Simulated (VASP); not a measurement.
SiC (Moissanite 3C): relaxation of cell and atoms with PBE+rVV10

The system is SiC (Moissanite 3C).

```
Si C
1.0
     0.00000    2.17900    2.17900
     2.17900    0.00000    2.17900
     2.17900    2.17900    0.00000
Si C
1 1
Cartesian
  0.0000 0.0000 0.0000
  3.2685 3.2685 3.2685
```

```json
{
  "Program": "VASP 6.6.1",
  "Task": "relaxation of cell and atoms",
  "Functional": "PBE",
  "Dispersion": "rVV10",
  "Potentials or basis": "VASP PAW PBE potentials, release 64 (Si, C)",
  "Cutoff": "600 eV",
  "k mesh": "10 × 10 × 10",
  "Occupations": "fermi-dirac, width 0.05 eV",
  "Spin": "no spin polarisation",
  "Further INCAR settings": "ALGO = Normal; EDIFF = 1e-07; IBRION = 2; EDIFFG = -0.005; NSW = 60; ISIF = 3"
}
```

- Relaxed volume: 10.45 Å³/atom
- Relaxed cell: a = 3.092 Å, b = 3.092 Å, c = 3.092 Å, α = 60.00°, β = 60.00°, γ = 60.00°
- Space group after relaxing (to 0.05 Å): F-43m (No. 216)
- Energy gained by relaxing: 0.8 meV/atom
- Ionic steps: 3
- Pressure after relaxing: 0.0 GPa
- Band gap on the k mesh: 1.33 eV, indirect (least direct gap 4.50 eV)

Step by step:
```csv
step,energy change (eV),largest force (eV/Å),pressure (GPa),volume (Å³)
1,0.0000,0.0000,2.29,20.69
2,0.0001,0.0000,-2.28,21.14
3,-0.0015,0.0000,0.01,20.91
```

Final structure:
```cif
data_structure
_symmetry_space_group_name_H-M 'P 1'
_symmetry_Int_Tables_number 1
_cell_length_a 3.0923
_cell_length_b 3.0923
_cell_length_c 3.0923
_cell_angle_alpha 60.000
_cell_angle_beta 60.000
_cell_angle_gamma 60.000
_cell_volume 20.91
loop_
_atom_site_label
_atom_site_type_symbol
_atom_site_fract_x
_atom_site_fract_y
_atom_site_fract_z
_atom_site_occupancy
Si1 Si 0.00000 0.00000 0.00000 1
C1 C 0.75000 0.75000 0.75000 1
```

Levels at points of the mesh, in eV from the valence-band top:
```
           k point  band 1  band 2  band 3  band 4  band 5  band 6  band 7  band 8
(0.00, 0.00, 0.00)  -15.34    0.00    0.00    0.00    6.08    7.22    7.22    7.22
(0.50, 0.00, 0.00)  -11.80   -8.50   -1.05   -1.05    5.32    7.16    7.16    9.95
(0.50, 0.50, 0.00)  -10.36   -7.77   -3.17   -3.17    1.33    4.25   13.90   13.90
```

Wall time 87 s on 1 thread of Intel(R) Xeon(R) Platinum 8375C CPU @ 2.90GHz (Ice Lake), on a shared host, peak memory 0.25 GiB.

A k mesh can miss the band edges. Expect the measured gap to be larger: semilocal functionals such as PBE lack the derivative discontinuity.
